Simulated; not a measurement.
Relaxing Be12Pt

Method: DFT PBE, scalar-relativistic, plane waves, PAW. Cutoff 420 eV, Γ-centred k mesh, Gaussian smearing, no spin polarisation in the final step.

This is the end of a relaxation of cell and atoms.

```xyz
13
Lattice="-3.6203 3.6203 2.0949 3.6203 -3.6203 2.0949 3.6203 3.6203 -2.0949" Properties=species:S:1:pos:R:3 pbc="T T T"
Be    0.0000    2.5248    0.0000
Be   -1.8101    1.8101    1.0475
Be    2.5248    0.0000    0.0000
Be    3.6203    1.9893    0.0000
Be    0.0000    4.7157    0.0000
Be    1.8101    1.8101    1.0475
Be    4.7157    0.0000    0.0000
Be    1.6309    0.0000    2.0949
Be    0.0000    1.6309    2.0949
Be    1.8101    1.8101   -1.0475
Be    1.9893    3.6203    0.0000
Be    1.8101   -1.8101    1.0475
Pt    0.0000    0.0000    0.0000
```

The zero of energy is the elements' standard structures at the same level; no fitted shifts are applied.

Question: What space group does it have?

Answer: I4/mmm (No. 139). Conventional cell: a = 7.241 Å, c = 4.190 Å. Around Be on Wyckoff site i (4 atoms of the primitive cell) lie 9 Be at 2.19–2.28 Å, 1 Pt at 2.52 Å and 4 Be at 2.61 Å; Be on Wyckoff site f (4 atoms of the primitive cell) has 10 Be at 2.09–2.21 Å; Be on Wyckoff site j (4 atoms of the primitive cell) has 4 Be at 2.10 Å, 6 Be at 2.27–2.31 Å and 2 Pt at 2.65 Å; around Pt lie 20 Be at 2.52–2.77 Å.

Question: What is its formation energy per atom?

Answer: -0.09 eV/atom.

Question: Is it a metal?

Answer: Yes, bands cross the Fermi level on the 10×10×10 mesh.

The final run used a 10×10×10 mesh on its 13-atom cell and 0.10 eV smearing. The k mesh leaves about 4 meV/atom of noise in metals. Spin–orbit coupling is left out.

Cost: 2 runs of about 1.8 core-minutes in all, on Arm Neoverse V1 (shared hosts).